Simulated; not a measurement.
# SiTe2 under changes of volume

One of the cells (29.516 Å³/atom); the others are scaled copies at fixed shape and fractional positions:

```xyz
3
Lattice="3.8005 0.0000 0.0000 -1.9002 3.2913 0.0000 0.0000 0.0000 7.0791" Properties=species:S:1:pos:R:3 pbc="T T T"
Te    1.9002    1.0971    1.6041
Te    0.0000    2.1942    5.4750
Si    0.0000    0.0000    0.0000
```

The cell comes from a database or a generator and needn't be the stable form of this composition.

```yaml
Program: an electronic-structure code
Functional: r2SCAN
Potentials_or_basis: built-in PAW
Cutoff: "500 eV (not typed: the program's choice for these potentials)"
k_mesh: 8 × 8 × 4
Occupations: fermi-dirac, width 0.05 eV
Spin: no spin polarisation
```

```tsv
volume (Å³/atom)	energy over the lowest point (meV/atom)	pressure (GPa)	largest force (eV/Å)
27.745	20.41	4.0	0.608
28.336	?	?	?
28.926	2.02	1.2	0.227
29.516	0.00	0.0	0.058
30.107	2.10	-1.1	0.097
30.697	7.89	-2.0	0.240
31.287	16.98	-2.9	0.372
```

Question: What does the run at 28.336 Å³/atom give?

Answer: Energy over the lowest point 8.64 meV/atom; pressure 2.5 GPa; largest force 0.410 eV/Å.

Worked out: A Birch-Murnaghan fit of order 3 (a polynomial in V^(-2/3)) to the other rows has its minimum at 29.50 Å³/atom with B0 = V·E''(V) = 56 GPa and B' = 4.5 at fixed shape and positions, which overstates the stiffness. It gives 8.64 meV/atom at 28.336 Å³/atom, against the run's 8.64, and -dE/dV = 2.5 GPa, against 2.5.

Energies are extrapolated to zero smearing.

Caveats: the PAW data sets come from PBE, with cores solved anew for the run's functional, which leaves a small shift of forces and pressure.

Timing: 7 timed runs behind this (r2SCAN single point; inputs of 3 atoms) took 5.8 to 9.5 s of wall time each (median 7.1 s), on one thread of Intel Xeon at 2.3 GHz. Launch command: `dft run input.yaml --threads 1 --pin off --max-ram 3584MiB --backend cpu --events-out ev --progress --plain --runs-dir out`. The hosts were shared, and the program was a development build.
